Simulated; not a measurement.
## Na₂S: one input, then a changed one

The cell is COD entry 1011374, as deposited and not checked against the literature; nothing was relaxed. The listed cell was then made from it by scaling, straining or moving an atom.

First run: DFT, PBE, PAW with the program's default frozen-core files, scalar-relativistic.

Command: `dft run input.yaml --threads 1 --pin off --max-ram 4096MiB --backend cpu --events-out ev --progress --plain --runs-dir out` The run took 3.9 s on 1 thread of Intel(R) Xeon(R) Processor @ 2.70GHz, on a shared host, peak memory 0.39 GiB.

```yaml
crystal:
  lattice:
    - [0.0, 3.296127753, 3.19774]
    - [3.296127753, 0.0, 3.19774]
    - [3.296127753, 3.296127753, 0.0]
  atoms:
    - { symbol: Na, position: [0.25, 0.25, 0.25] }
    - { symbol: Na, position: [0.75, 0.75, 0.75] }
    - { symbol: S, position: [0.0, 0.0, 0.0] }
kpoints:
  mp_grid: { grid: [8, 8, 8] }
scf:
  occupations: { method: fermi_dirac, width: 0.02 }
hamiltonian:
  xc: pbe
  pseudopotentials: { kind: paw }
output:
  forces: true
  stress: true
  eigenvalues: true
  efg: { contact_densities: true }
```

Result: converged; pressure 0.56 GPa; gap on the k mesh 2.47 eV; 8 SCF iterations.

A second input differs as follows:

```diff
@@ -12,4 +12,6 @@
 scf:
   occupations: { method: fermi_dirac, width: 0.02 }
+  convergence: { dr2_threshold: -1.0e-06 }
+  max_iter: 80
 hamiltonian:
   xc: pbe
```

Q: What is wrong with it, and what does the program do?

A: The fault is a threshold that can't be met. The run refused before any iteration. The log ends:
```
Error: invalid value for `scf.convergence.dr2_threshold`: must be finite and > 0; got -0.000001 eV
```
